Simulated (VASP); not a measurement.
Write the native input for VASP 6.6.1 that does the following.

```yaml
Task: single point
Functional: PBEsol
Potentials_or_basis: VASP PAW PBE potentials, release 64 (Si, Mo_sv)
Cutoff: 520 eV
k_mesh: 18 × 18 × 14
Occupations: gaussian, width 0.15 eV
Spin: no spin polarisation
Dipole_correction: no
Further_INCAR_settings: ALGO = Normal; EDIFF = 1e-06; NBANDS = 16
```

The structure of SiMo lies in POSCAR:

```
SiMo
1.0
    3.1335881619      0.0000000000      0.0000000000
   -1.5667940810      2.7137669532      0.0000000000
    0.0000000000      0.0000000000      3.5233410000
Si Mo
1 1
Direct
    0.0000000000      0.0000000000      0.0000000000
    0.3333333333      0.6666666667      0.5000000000
```

The cell comes from a database or a generator and needn't be the stable form of this composition.

The input as run:

INCAR

```
SYSTEM = SiMo
PREC     = Accurate       ! precision mode
ENCUT    = 520            ! plane-wave cutoff, eV
EDIFF    = 1E-6           ! SCF threshold, eV
ISMEAR   = 0              ! smearing method
SIGMA    = 0.15           ! smearing width, eV
LREAL    = .FALSE.        ! projectors in reciprocal space
LASPH    = .TRUE.         ! aspherical terms in the spheres
NELM     = 60             ! most SCF steps
ALGO     = Normal         ! electronic algorithm
ISIF     = 2              ! what is computed and relaxed
LWAVE    = .FALSE.        ! write WAVECAR
LCHARG   = .FALSE.        ! write CHGCAR
GGA      = PS             ! functional
NBANDS   = 16             ! bands
```

KPOINTS

```
regular mesh
0
G
  18 18 14
  0 0 0
```

Potentials or basis: VASP PAW PBE potentials, release 64 (Si, Mo_sv).

Launch:

```console
$ cat potpaw_PBE.64/Si/POTCAR potpaw_PBE.64/Mo_sv/POTCAR > POTCAR
$ mpirun -np 1 vasp_std > vasp.out
```

It gave:

- Pressure: -5.7 GPa
- Band gap on the k mesh: none (metal or under the smearing width)

Caveat: the PAW data sets were made with another functional, which shifts forces and pressure a little.

Wall time 49 s on 1 thread of Intel(R) Xeon(R) 6975P-C (Granite Rapids) (shared host), peak memory 0.24 GiB.
